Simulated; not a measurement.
Write the native input for the program that does the following.

```
Task                : relaxation of cell and atoms
Functional          : LDA
Potentials or basis : all-electron LAPW, scalar-relativistic
Basis error allowed : 0.001 eV/atom
k mesh              : 10 × 10 × 10
Occupations         : fermi-dirac, width 0.05 eV
Spin                : no spin polarisation
```

Crystal: LuN.

```
Lu N
1.0
     0.00000    2.38300    2.38300
     2.38300    0.00000    2.38300
     2.38300    2.38300    0.00000
Lu N
1 1
Direct
  0.00000 0.00000 0.00000
  0.50000 0.50000 0.50000
```

These files were run (other wordings do the same):

input.yaml

```yaml
crystal:
  lattice:
    - [0.0, 2.383, 2.383]
    - [2.383, 0.0, 2.383]
    - [2.383, 2.383, 0.0]
  atoms:
    - { symbol: Lu, position: [0.0, 0.0, 0.0] }
    - { symbol: "N", position: [0.5, 0.5, 0.5] }
kpoints:
  mp_grid: { grid: [10, 10, 10] }
scf:
  occupations: { method: fermi_dirac, width: 0.05 }
hamiltonian:
  xc: lda
  pseudopotentials: { kind: all_electron, lapw: { basis_error: 0.001 } }
output:
  forces: true
  stress: true
relax:
  f_tol: 0.01
  max_steps: 60
  cell: {}
```

Potentials or basis: all-electron LAPW, scalar-relativistic.

Command:

```sh
$ dft run input.yaml --threads 1 --pin off --max-ram 3072MiB --backend cpu --events-out ev --progress --plain --runs-dir out
```

It gave:

```json
{
  "Relaxed volume": "12.61 Å³/atom",
  "Relaxed cell": "a = 3.292 Å, b = 3.292 Å, c = 3.292 Å, α = 60.00°, β = 60.00°, γ = 60.00°",
  "Space group after relaxing (to 0.05 Å)": "Fm-3m (No. 225)",
  "Energy gained by relaxing": "36.5 meV/atom",
  "Ionic steps": "6",
  "Pressure after relaxing": "0.0 GPa"
}
```

It took 54 s on 1 thread of Arm Neoverse V1, on a shared host, peak memory 0.34 GiB.
